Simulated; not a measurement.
# SiRu (Pm-3m): density of states with BLYP+D3(BJ)+U

Aim: the density of states of SiRu with BLYP+D3(BJ)+U.

All numbers are computed with an electronic-structure code; they aren't measurements. Logs are shortened: lines on timing, memory, paths and dates and some standing lists are left out, and cuts for length are marked.

### Step 1. The crystal as given

Symmetry: Pm-3m, No. 221, cubic system. Conventional cell: a = 2.916 Å, b = 2.916 Å, c = 2.916 Å, α = 90.00°, β = 90.00°, γ = 90.00°. Around Ru (site symmetry m-3m) lie 8 Si at 2.53 Å. Si (site symmetry m-3m) has 8 Ru at 2.53 Å as nearest neighbours.

The cell comes from a database or a generator and needn't be the stable form of this composition.

### Step 2. Density of states, BLYP+D3(BJ)+U

input.yaml

```yaml
crystal:
  lattice:
    - [2.91612407, 0.0, 0.0]
    - [0.0, 2.91612407, 0.0]
    - [0.0, 0.0, 2.91612407]
  atoms:
    - { symbol: Ru, position: [0.0, 0.0, 0.0] }
    - { symbol: Si, position: [0.5, 0.5, 0.5] }
hamiltonian:
  xc: blyp
  pseudopotentials: { kind: paw }
  dispersion: d3bj
  hubbard: { sites: [{ species: Ru, l: d, u_eff: 8.0 }], double_counting: fll }
kpoints:
  mp_grid: { grid: [9, 9, 9] }
scf:
  occupations: { method: gaussian, width: 0.05 }
  n_extra_bands: 6
output:
  forces: true
  stress: true
  eigenvalues: true
  dos: { projected: false, de: 0.05, nscf_kmesh: { grid: [14, 14, 14] } }
basis:
  ecutwfc: "40.4 Ry"
```

Potentials or basis: built-in PAW.

Launch:

```bash
dft run input.yaml --threads 1 --pin off --max-ram 2560MiB --backend cpu --events-out ev --progress --plain --runs-dir out
```

The log of the run:

```text
Warning: RAYON_NUM_THREADS=1 ignored (pool sized by the plan → 1); use --threads N
Ru: projections on atomic orbitals take those of the free atom [Ar 3d10] 4s2 4p6 4d7 5s1, of charge +0.00 (hamiltonian.pseudopotentials.projection_atoms); the dataset's partial waves leave at most 8.1e-6 of an orbital's norm unspanned inside its sphere
Si: projections on atomic orbitals take those of the free atom [Ne] 3s2 3p2, of charge +0.00 (hamiltonian.pseudopotentials.projection_atoms); the dataset's partial waves leave at most 6.1e-8 of an orbital's norm unspanned inside its sphere
scf.n_extra_bands = 6 over 10 filled bands (N_el = 20.0): the run solves 16 bands
Engine: dft, x86_64-unknown-linux-gnu
Pseudopotentials: kind: paw
Pseudopotential: Ru, paw, valence charge 16, recommended cutoff 420 eV (normal), Ru.paw
Pseudopotential: Si, paw, valence charge 4, recommended cutoff 420 eV (normal), Si.paw
Functional definition: BLYP
  parameter beta = 0.0042
  parameter a = 0.04918
  parameter b = 0.132
  parameter c = 0.2533
  parameter d = 0.349
  exchange = b88_x(beta = beta)
  correlation = lyp_c(a = a, b = b, c = c, d = d)
Crystal: 2 atoms, lattice volume = 24.798 Å³
Basis set: ecut = 549.6700021689576 eV, 739 PW (Γ), exchange–correlation on 48×48×48 points (8 copies of the dense FFT grid, shifted against one another)
Bands: 16, of which v1, the nominal top of the filled ones, is band 10 counted from 1 (9 counted from 0)
Symmetry: 48 space group operations
Space group: Pm-3m (ITA 221), of the structure as read, at distance tolerance 2.9e-5 Å
k-points: 35 of 729
Non-local potential: Ru, projectors of the file, l = 0: 3, l = 1: 2, l = 2: 2, l = 3: 1
Non-local potential: Si, projectors of the file, l = 0: 2, l = 1: 2, l = 2: 2
PAW form: soft (Blöchl's): semilocal exchange-correlation on the pseudo side does not see the compensation charge
PAW frozen core: Ru, regenerated for the run's functional, and the local potential with it (the file was generated under x = pbe(κ = 0.804, μ = 0.2195149727645171), c = pbe(β = 0.06672455060314922))
PAW frozen core: Si, regenerated for the run's functional, and the local potential with it (the file was generated under x = pbe(κ = 0.804, μ = 0.2195149727645171), c = pbe(β = 0.06672455060314922))
PAW one-centre angular grid: Ru, 590 points (default); XC on 64 Gauss nodes
PAW one-centre angular grid: Si, 110 points (default); XC on 64 Gauss nodes
Initial density: superposition of atomic densities (chi_scale 0.1, normalization cell, long waves kept (reshape's long-wave potential 0.00 eV rms))
Initial wavefunctions: pseudopotential atomic-orbital guess
Functional: x = b88, c = lyp
SCF iter   1: F=—  HF=-6528.011327 eV  |F-HF|=—  |Δ(HF+E_count)|=         —  Δρ=6.21e-2  dr2=7.50e-1  ethr=3.10e-3  ⟨swp⟩=5.1  Hψ=2905  notcnv=0
preconditioner: auto → none  [insulator: Δε(μ)=0.093 eV  Ē_g=11.664 eV  σ=0.050 eV  W_gap=0.65  n_scr=6 (ndim 8)  ℏωp=25.8 eV  f_vac=0.000  D(μ)=0.74/eV (n_scr^D=6)  ε∞_Penn≈5.9]
SCF iter   2: F=—  HF=-6528.286057 eV  |F-HF|=—  |Δ(HF+E_count)|=   2.75e-1  Δρ=4.95e-2  dr2=8.51e-1  ethr=3.10e-3  ⟨swp⟩=2.6  Hψ=1281  notcnv=0  defer=56
SCF iter   3: F=—  HF=-6528.194238 eV  |F-HF|=—  |Δ(HF+E_count)|=   9.18e-2  Δρ=2.06e-2  dr2=5.34e-2  ethr=3.10e-3  ⟨swp⟩=2.4  Hψ=967  notcnv=0  defer=55
SCF iter   4: F=—  HF=-6528.266032 eV  |F-HF|=—  |Δ(HF+E_count)|=   7.18e-2  Δρ=6.17e-3  dr2=3.34e-3  ethr=2.67e-4  ⟨swp⟩=2.5  Hψ=982  notcnv=0  defer=55
SCF iter   5: F=—  HF=-6528.274505 eV  |F-HF|=—  |Δ(HF+E_count)|=   8.47e-3  Δρ=2.14e-3  dr2=1.27e-3  ethr=1.67e-5  ⟨swp⟩=1.7  Hψ=774  notcnv=0  defer=55
SCF iter   6: F=—  HF=-6528.274558 eV  |F-HF|=—  |Δ(HF+E_count)|=   5.37e-5  Δρ=1.38e-4  dr2=5.83e-6  ethr=6.37e-6  ⟨swp⟩=2.0  Hψ=674  notcnv=0  defer=55
SCF iter   7: F=—  HF=-6528.274561 eV  |F-HF|=—  |Δ(HF+E_count)|=   2.72e-6  Δρ=1.71e-5  dr2=4.03e-8  ethr=5.00e-10  ⟨swp⟩=7.9  Hψ=3068  notcnv=0
SCF iter   8: F=-6528.274561 eV  HF=-6528.274561 eV  |F-HF|=2.16e-10  |Δ(HF+E_count)|=   2.85e-9  Δρ=2.42e-6  dr2=5.80e-10  ethr=2.01e-10  ⟨swp⟩=2.1  Hψ=1867  notcnv=0
SCF 1 converged in 8 iterations: F = -6528.274561 eV  dr2 = 5.80e-10
NSCF: frozen V_eff on 120 k-points
SCF converged after 8 iterations
Free energy (F): -6528.274561 eV
Harris-Foulkes:  -6528.274561 eV  (|F-HF|=2.16e-10)
Internal energy: -6528.273675 eV  (E = F + TS)
E sigma→0 (E₀):  -6528.274118 eV
Entropy (-TS):   -0.000886 eV (-0.443 meV/atom)
Fermi energy:    19.677245 eV
--- Per-component energies (eV) ---
  E_band       = -59.598089
  E_kinetic    = 569.477648
  E_local      = -1673.541401  (includes V_loc(G=0)·N_el)
  E_nonlocal   = 372.365223
  E_hartree    = 601.044522
  E_xc         = -244.808170
  E_vxc        = -284.848870  (∫ρ·V_xc dr)
  E_hubbard    = 6.498875  (on-site DFT+U / exact-exchange correction)
  E_vhub       = -18.450649  (the Hubbard potential's part of the band-sum identity)
  E_paw        = -3997.891972  (= ΣΔE_a)
  E_vpaw       = -226.688318  (= ΣTr[D̂ρ^β])
  E_aug_tail   = 0.000010  (compensation charges beyond the density's cutoff)
  E_ewald      = -2158.849359
  E_disp       = -2.672572  (pairwise vdW)
  E_core_change = 0.103523  (= ΣΔE_core)
  E_smearing   = -0.000886  (= −TS)
  E_closure    = -0.000000  (closes the sum)
  Σ components = -6528.274561   (vs F -6528.274561, Δ=0.00e0)
--- Forces (eV/Å), atoms counted from 1 ---
  atom   1  Ru     0.00000000     0.00000000     0.00000000
  atom   2  Si     0.00000000    -0.00000000     0.00000000
  max |Σ_I F_I| component: 7.89e-31 eV/Å
--- Stress (GPa, compression-positive) ---
       -7.617276       0.000000       0.000000
       -0.000000      -7.617276       0.000000
        0.000000       0.000000      -7.617276
  P = ⅓ Tr σ = -7.6173 GPa (-76.173 kbar)
--- Band table (eV; the first three rows and the last of 35) ---
  k-point 0: bands = ["-51.4904", "-21.5089", "-21.5089", "-21.5089", "6.8461", "14.1501", "14.1501", "17.2914", "17.2914", "17.2914", "22.5096", "22.5096", "22.5096", "29.7092", "29.7092", "31.4441"]
  k-point 1: bands = ["-51.4877", "-21.5456", "-21.5058", "-21.5058", "7.0842", "14.2057", "14.2554", "16.8975", "16.8975", "17.3320", "21.7508", "23.0739", "23.0739", "29.1034", "30.1875", "32.3241"]
  k-point 2: bands = ["-51.4812", "-21.6367", "-21.4978", "-21.4978", "7.7725", "14.0977", "14.5399", "16.1125", "16.1125", "17.4368", "20.6560", "24.3929", "24.3929", "27.7796", "30.5672", "34.6679"]
  k-point 34: bands = ["-51.4230", "-21.7236", "-21.7231", "-21.7231", "11.2302", "11.6389", "11.6389", "16.8495", "19.8056", "19.8056", "21.7223", "23.4116", "23.4116", "26.4364", "26.4364", "27.0031"]
Occupation matrices written to <dir>
```

occupation_matrices:

```text
# The occupation matrices of the corrected shells as a run of the program 0.0.0 ended. An entry of
# hamiltonian.hubbard.sites starts from them by `starting_ns: <path of this file>`, where that key's refused
# combinations let it.
# Free energy -6528.274561 eV.
# projection_atom_Ru: [Ar 3d10] 4s2 4p6 4d7 5s1
# projection_atom_Si: [Ne] 3s2 3p2
format: dft-occupation-matrices/1
state: converged
spin: unpolarized
projectors: all-electron-ortho-atomic
projection_frame: null
lattice: # Å
  - [2.91612407, 0.0, 0.0]
  - [0.0, 2.91612407, 0.0]
  - [0.0, 0.0, 2.91612407]
atoms: # fractions of the lattice vectors
  - {symbol: Ru, position: [0.0, 0.0, 0.0]}
  - {symbol: Si, position: [0.5, 0.5, 0.5]}
sites: # a site counts the atoms from 0
  - {site: 0, l: d, shell: 4, starting_ns: [{spin: up, occupation_matrix: site0_d}]} # 7.862 electrons, filled orbitals 3
occupation_matrices: # on the real harmonics m = 0, +1, -1, ... of the Cartesian axes; of spinors up first
  site0_d:
    matrix:
      - [0.6944645594041051, -8.67840694246274e-21, 3.4421744247943614e-19, -1.6888663202442653e-17, -2.510011229966245e-18]
      - [-8.67840694246274e-21, 0.8473747772231375, -1.7152255426123436e-18, -7.256393441857718e-20, -3.0203152588718707e-20]
      - [5.61057876976537e-19, -1.7152255426123436e-18, 0.8473747772231371, -4.6481432166807135e-20, 1.5841569982364463e-20]
      - [-1.9924429285402065e-17, -5.062448034127789e-19, -4.6481432166807135e-20, 0.6944645594041053, 5.292310761223128e-19]
      - [-2.510011229966245e-18, -3.0203152588718707e-20, 1.5841569982364463e-20, 6.376512933708632e-19, 0.8473747772231375]
```

Run time: 2.7 s. Hardware: 1 thread of Intel Xeon 6975P-C (Granite Rapids), shared host; peak memory 0.34 GiB.

What came out:

```
Free energy                          : -6528.2746 eV
Pressure                             : -7.6 GPa
Band gap on the k mesh               : none (metal or under the smearing width)
Density of states at the Fermi level : 0.19 states/eV per cell
```

Levels at points of the mesh, in eV from the Fermi level:
| k point | band 8 | band 9 | band 10 | band 11 | band 12 | band 13 |
| --- | --- | --- | --- | --- | --- | --- |
| (0.00, 0.00, 0.00) | -2.39 | -2.39 | -2.39 | 2.83 | 2.83 | 2.83 |

States per cell in windows of 1 eV (zero at the Fermi level; states under -8 eV left out):
```tsv
from (eV)	total
-8.0	0.51
-7.0	1.50
-6.0	1.38
-5.0	1.49
-4.0	2.78
-3.0	1.58
-2.0	0.50
-1.0	0.23
0.0	0.64
1.0	1.44
2.0	0.65
3.0	0.82
4.0	0.62
5.0	1.15
6.0	1.18
7.0	0.74
```

Eigenvalues of the final occupation matrices:
```csv
site,spin,trace,eigenvalues
site 1,1,3.93,0.69 0.69 0.85 0.85 0.85
```

Caveat: U without spin polarisation on a metal has little footing; pairwise dispersion overbinds metals, which lowers pressure and volume; the PAW data sets come from PBE, with cores solved anew for the run's functional, which leaves a small shift of forces and pressure; the U is typed as a test and isn't derived for this compound.
